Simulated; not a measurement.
H2O on a (100) slab of GaN (P6_3mc (No. 186)), 6 planes, outer planes GaN (top) and GaN (bottom), its top face closed with OH (H on the anions), its bottom face closed with H, 1 a cell of 33.3 Å², relaxed and still whole (its atoms last):

```
CELL_PARAMETERS angstrom
6.39313 0.00000 0.00000
0.00000 5.20857 0.00000
0.00000 0.00000 28.12615
ATOMIC_POSITIONS crystal
Ga 0.50000 0.00081 0.33648
Ga 0.00000 0.00081 0.33648
N 0.50000 0.62419 0.33648
N 0.00000 0.62419 0.33648
Ga 0.75000 0.50081 0.36929
Ga 0.25000 0.50081 0.36929
N 0.75000 0.12419 0.36929
N 0.25000 0.12419 0.36929
Ga 0.75000 0.00081 0.43490
Ga 0.25000 0.00081 0.43490
N 0.75000 0.62419 0.43490
N 0.25000 0.62419 0.43490
Ga 0.00006 0.49999 0.46850
Ga 0.49987 0.49928 0.46769
N 0.00007 0.12311 0.46855
N 0.50001 0.12345 0.46810
Ga 0.00021 0.99765 0.53390
Ga 0.49970 0.99721 0.53322
N 0.00010 0.62300 0.53454
N 0.49928 0.62362 0.53247
Ga 0.25310 0.50611 0.56787
Ga 0.74716 0.50673 0.56724
N 0.25033 0.12925 0.56546
N 0.74947 0.12970 0.56519
H 0.50000 0.09692 0.28321
H 0.99999 0.09682 0.28320
H 0.49999 0.55705 0.30225
H 0.99998 0.55738 0.30223
O 0.29917 0.65487 0.62622
O 0.72708 0.64497 0.62763
H 0.20362 0.59846 0.65225
H 0.57496 0.64938 0.63521
H 0.25419 0.04678 0.59886
H 0.74763 0.05036 0.59881
O 0.01185 0.53279 0.69246
H 0.99428 0.36376 0.70621
H 0.88748 0.56350 0.67140
```

These are results of an electronic-structure code, DFT PBE+D3(BJ), scalar-relativistic, plane waves, PAW, not measurements. Cutoff 420 eV; k points 3×3×1 on the computed 37-atom cell (Γ-centred); Gaussian smearing, width 0.05 eV; no spin polarisation. A dipole correction removes the field between periodic images along c.

It binds with 0.66 eV a molecule against the clean slab and the free molecule (no zero-point or thermal terms); its shortest contact is H–O 1.66 Å. Take first-order desorption with no barrier to adsorption, no reaction on the face and an assumed prefactor of 10^13 s⁻¹.

Problem. How long does a molecule stay at 573 K?

Solution. τ = ν⁻¹·exp(E/k_BT) with k_BT = 0.0494 eV: E/k_BT = 13.4, so τ ≈ 6×10^-8 s. At about one hit a site a second (10⁻⁶ mbar) the coverage is near τ × 1 s⁻¹, so a layer needs roughly 2×10^1 mbar.

Problem. Where does its peak lie in a desorption experiment heated at 2 K/s?

Solution. The peak obeys E/(k_B·T_p²) = (ν/β)·exp(−E/k_BT_p). Solving gives T_p ≈ 245 K (E/k_BT_p = 31.3). An error of 0.1 eV in E moves it by about 37 K, and larger molecules have larger prefactors, which lowers it.

Problem. Is this physisorption or chemisorption?

Solution. The tightest contact, H–O 1.66 Å, is 1.71 times the sum of covalent radii, and deformation and lateral interaction add up to +0.12 eV; under 0.01 e cross the plane between them. This is physisorption.

The molecule may also break up before it leaves, which wasn't tried.

Wall times, where recorded: PBE+D3(BJ) cell relaxation (4 atoms), 4.7 s on 8 threads; PBE+D3(BJ) single point (3 runs, 3 to 37 atoms), 6.1 to 58 s each on 4 threads; PBE+D3(BJ) relaxation (4 runs, 3 to 37 atoms), 55 s to 29 min each on 1 to 8 threads. They ran on various AMD EPYC, Arm Neoverse and Intel Xeon processors (where recorded). Launch command of the longest: `dft run input.yaml --threads 4 --pin off --max-ram 10240MiB --backend cpu --events-out ev --progress --plain --runs-dir out`. The times give a sense of scale, and aren't a controlled comparison. Some hosts were shared, so the times are rough. The program was a development build.
